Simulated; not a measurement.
## Ta2CN: distorted cells

Computed with DFT PBEsol, scalar-relativistic, plane waves, PAW.

Settings: cutoff 420 eV, Γ-centred mesh 12×12×8 on the computed 4-atom cell, Gaussian smearing of 0.10 eV; no spin polarisation.

Reference cell:

```
Ta C N
1.0
     3.14677    0.00000    0.00000
     0.00000    3.14677    0.00000
     0.00000    0.00000    4.45770
Ta C N
2 1 1
Direct
  0.00000 0.00000 0.00000
  0.50000 0.50000 0.50000
  0.00000 0.00000 0.50000
  0.50000 0.50000 0.00000
```

Each variant moves atoms of this cell by the vectors given, if any (Å), and then applies a symmetric strain (tensor components, Cartesian axes). The reference cell isn't relaxed at this level. Energies are per atom at zero smearing, counted from the lowest variant. Pressure is positive in compression.

1. no strain; moves: Ta1 (0.043, 0.109, -0.094)
2. no strain; moves: N4 (0.000, 0.225, 0.000)
3. strain (xx yy zz yz xz xy, %) -0.43 -0.08 2.74 0.25 -0.95 0.08; moves: Ta1 (0.001, 0.023, -0.011); Ta2 (-0.024, -0.031, 0.003); C3 (0.028, 0.020, -0.002); N4 (-0.004, -0.012, 0.010)

```json
{"variant": "1", "ΔE (meV/atom)": "?", "P (GPa)": "?", "largest force (eV/Å)": "?", "gap on mesh (eV)": "?", "space group": "?"}
{"variant": "2", "ΔE (meV/atom)": "21.7", "P (GPa)": "-6.17", "largest force (eV/Å)": "1.99", "gap on mesh (eV)": "0", "space group": "Pmm2"}
{"variant": "3", "ΔE (meV/atom)": "9.8", "P (GPa)": "-15.16", "largest force (eV/Å)": "0.87", "gap on mesh (eV)": "0", "space group": "P1"}
```

Problem. Give the withheld rows.

Solution.
```json
{"variant": "1", "ΔE (meV/atom)": "0.0", "P (GPa)": "-7.75", "largest force (eV/Å)": "1.76", "gap on mesh (eV)": "0", "space group": "P1"}
```

Spin-orbit coupling is left out, which matters for the bands of heavy elements. Spin polarisation was left out, and a magnetic state may lie lower.

Time and hardware: 3 timed runs behind this (PBEsol single point; inputs of 4 atoms) took 15 to 47 s of wall time each, on one thread (processor not recorded). The program was a development build.
